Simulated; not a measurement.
The system is Te2Mo, a slab with vacuum.

```
CELL_PARAMETERS angstrom
3.56039 0.00000 0.00000
-1.78020 3.08339 0.00000
0.00000 0.00000 24.81126
ATOMIC_POSITIONS crystal
Te 0.33333 0.66667 0.22364
Te 0.66667 0.33333 0.92063
Te 0.66667 0.33333 0.77636
Te 0.33333 0.66667 0.07937
Mo 0.66667 0.33333 0.15154
Mo 0.33333 0.66667 0.84846
```

Base run:

- Program: an electronic-structure code
- Functional: r2SCAN
- Potentials or basis: all-electron LAPW, scalar-relativistic
- Cutoff: 240 eV (chosen from the basis error)
- Basis error allowed: 0.002 eV/atom
- k mesh: 9 × 9 × 2
- Occupations: fermi-dirac, width 0.05 eV
- Spin: no spin polarisation

Its results: band gap on the k mesh 1.10 eV, direct; largest force 0.023 eV/Å.

The run is repeated on the same cell with these changes: functional from r2SCAN to PBEsol. What comes out?

Band gap on the k mesh 1.02 eV, direct; largest force 0.165 eV/Å.

Caveats: spin-orbit coupling is left out, which moves the levels of the heavy elements.

Wall-clock times with 6 atoms in the input: PBEsol band structure, 28 s; r2SCAN band structure, 30 s. They ran on 4 threads of Intel Xeon 6975P-C (Granite Rapids). This isn't a like-for-like benchmark. The hosts were shared, so the times are rough. The program was a development build.
